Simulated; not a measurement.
PbO (Litharge) under changes of volume

One of the cells (19.940 Å³/atom); the others are scaled copies at fixed shape and fractional positions:

```xyz
4
Lattice="3.9900 0.0000 0.0000 0.0000 3.9900 0.0000 0.0000 0.0000 5.0100" Properties=species:S:1:pos:R:3 pbc="T T T"
Pb    1.9950    0.0000    3.8076
Pb    0.0000    1.9950    1.2024
O     1.9950    1.9950    0.0000
O     0.0000    0.0000    0.0000
```

* Program: an electronic-structure code
* Functional: BLYP
* Potentials or basis: built-in PAW
* Cutoff: 420 eV (not typed: the program's choice for these potentials)
* k mesh: 7 × 7 × 6
* Occupations: fermi-dirac, width 0.05 eV
* Spin: no spin polarisation

```csv
volume (Å³/atom),energy over the lowest point (meV/atom),pressure (GPa),gap on the mesh (eV),largest force (eV/Å)
18.744,?,?,?,?
19.142,74.33,11.0,1.47,0.822
19.541,49.83,8.7,1.50,0.524
19.940,30.66,6.7,1.53,0.247
20.339,16.26,4.9,1.55,0.010
20.738,6.17,3.2,1.57,0.248
21.136,0.00,1.8,1.59,0.469
```

Question: What does the run at 18.744 Å³/atom give?

Answer: Energy over the lowest point 104.69 meV/atom; pressure 13.5 GPa; gap on the mesh 1.44 eV; largest force 1.144 eV/Å.

Worked out: A Birch-Murnaghan fit of order 3 (a polynomial in V^(-2/3)) to the other rows has its minimum at 21.67 Å³/atom, just outside them, with B0 = V·E''(V) = 67 GPa and B' = 4.5 at fixed shape and positions, which overstates the stiffness. It gives 104.63 meV/atom at 18.744 Å³/atom, against the run's 104.69, and -dE/dV = 13.5 GPa, against 13.5. A straight line through the other rows of the gap, of slope 1.2 eV per unit of ln V, extrapolates to 1.45 eV, against the run's 1.44.

Energies are extrapolated to zero smearing.

Caveats: odd divisions of the mesh miss points on the zone boundary, where band edges often lie, so the gap on the mesh can be too wide; spin-orbit coupling is left out, which as a rule narrows the gap of such compounds by several tenths of an eV; the PAW data sets come from PBE, with cores solved anew for the run's functional, which leaves a small shift of forces and pressure; forces of over 1 eV/Å show positions far from the minimum, so gaps and moduli don't describe the material at rest (some runs).

A mesh can miss the band edges.

Timing: 7 timed runs behind this (BLYP single point; inputs of 4 atoms) took 3.7 to 5.5 s of wall time each (median 4.2 s), on 2 threads of Arm Neoverse N1. Launch command: `dft run input.yaml --threads 2 --pin off --max-ram 5120MiB --backend cpu --events-out ev --progress --plain --runs-dir out`. The hosts were shared with other jobs. The program was a development build.
